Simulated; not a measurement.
This is a relaxation of cell and atoms with the program on a 6-atom cell of GeSe2 (I-42d) from a materials database; the level of theory is PBE. The input holds the cell as the database lists it.

The input:
```yaml
crystal:
  lattice:
    - [-2.9683150457, 2.9683150457, 4.7856540259]
    - [2.9683150457, -2.9683150457, 4.7856540259]
    - [2.9683150457, 2.9683150457, -4.7856540259]
  atoms:
    - { symbol: Ge, position: [0.75, 0.25, 0.5] }
    - { symbol: Ge, position: [0.0, 0.0, 0.0] }
    - { symbol: Se, position: [0.63704322, 0.625, 0.51204322] }
    - { symbol: Se, position: [0.375, 0.88704322, 0.01204322] }
    - { symbol: Se, position: [0.875, 0.36295678, 0.98795678] }
    - { symbol: Se, position: [0.11295678, 0.125, 0.48795678] }
kpoints:
  mp_grid: { grid: [6, 6, 6] }
hamiltonian:
  xc: pbe
scf:
  occupations: { method: fermi_dirac, width: 0.02 }
relax:
  f_tol: 0.005
  cell: {}
```

Command: `dft run input.yaml --threads 4 --pin off --max-ram 5529MiB --backend cpu --events-out ev --progress --plain --runs-dir out`. It took 41 s on 4 threads of Arm Neoverse N1 (shared host); peak host memory 0.64 GiB.

Main lines of the log:
```
Functional definition: PBE
Crystal: 6 atoms, lattice volume = 168.664 Å³
Basis set: ecut = 420 eV, 3283 PW (Γ)
Bands: 56, of which v1, the nominal top of the filled ones, is band 46 counted from 1 (45 counted from 0)
Symmetry: 8 space group operations
Space group: I-42d (ITA 122)
k-points: 30 of 216 (time reversal used)
preconditioner: auto → Resta (q_TF=auto, 2.466 Å⁻¹)  ε∞=3.5  [insulator: Δε(μ)=1.664 eV  σ=0.020 eV  ℏωp=16.2 eV]
SCF 1 converged in 7 iterations: F = -30467.787787 eV  dr2 = 1.33e-8
relax step 1: F+E_penalty+E_count = -30467.78778710 eV  max|allowed force component| = 2.934e-1 eV/Å  Δτ_max = 0.0000 Å  P = +2.065 GPa  Ω = 168.664 Å³
SCF 2 converged in 7 iterations: F = -30467.829552 eV  dr2 = 2.62e-8
relax step 2: F+E_penalty+E_count = -30467.82955171 eV  max|allowed force component| = 3.469e-2 eV/Å  Δτ_max = 0.0192 Å  P = +0.166 GPa  Ω = 176.815 Å³
SCF 3 converged in 5 iterations: F = -30467.830087 eV  dr2 = 1.27e-8
relax step 3: F+E_penalty+E_count = -30467.83008700 eV  max|allowed force component| = 3.547e-3 eV/Å  Δτ_max = 0.0015 Å  P = +0.003 GPa  Ω = 177.130 Å³
SCF 4 converged in 8 iterations: F = -30467.830908 eV  dr2 = 6.00e-11
relax step 4: F+E_penalty+E_count = -30467.83090797 eV  max|allowed force component| = 3.667e-3 eV/Å  Δτ_max = 0.0000 Å  P = +0.003 GPa  Ω = 177.130 Å³  (SCF on a basis re-selected at this cell)
SCF converged after 8 iterations
Free energy (F): -30467.830908 eV
Fermi energy:    5.740571 eV
--- Forces (eV/Å), atoms counted from 1 ---
  atom   1  Ge      0.00000      0.00000      0.00000
  atom   2  Ge      0.00000      0.00000      0.00000
  atom   3  Se      0.00000      0.00367      0.00000
  atom   4  Se      0.00367      0.00000      0.00000
  atom   5  Se    -0.00367      0.00000      0.00000
  atom   6  Se      0.00000    -0.00367      0.00000
--- Stress (GPa, compression-positive) ---
        0.026838       0.000000       0.000000
        0.000000       0.026838       0.000000
        0.000000       0.000000      -0.043317
  P = ⅓ Tr σ = 0.0035 GPa (0.035 kbar)
--- Relaxed structure (3 steps of the walk, 3 accepted, 1 SCFs on fresh bases) ---
  F+E_penalty+E_count = -30467.83090797 eV   max|allowed force component| = 3.667e-3 eV/Å
  cell:  # Å, volume = 177.1298 Å³
    - [-3.021212, 3.021212, 4.851423]
    - [3.021212, -3.021212, 4.851423]
    - [3.021212, 3.021212, -4.851423]
  atoms:
    - { symbol: Ge, position: [0.750000, 0.250000, 0.500000] }
    - { symbol: Ge, position: [0.000000, 0.000000, 0.000000] }
    - { symbol: Se, position: [0.640025, 0.625000, 0.515025] }
    - { symbol: Se, position: [0.375000, 0.890025, 0.015025] }
    - { symbol: Se, position: [0.875000, 0.359975, 0.984975] }
    - { symbol: Se, position: [0.109975, 0.125000, 0.484975] }
```

In 3 steps the volume changed by +5.0 %; between the first SCF and the last, each on a basis chosen for its cell, the energy fell by 7.2 meV an atom. Final cell: it is tetragonal, I-42d (No. 122); a = 6.042 Å, c = 9.703 Å in the conventional setting, 29.52 Å³ an atom. Ge is surrounded by 4 Se at 2.40 Å; Se is surrounded by 2 Ge at 2.40 Å.

No spin polarisation and no zero-point or thermal motion.
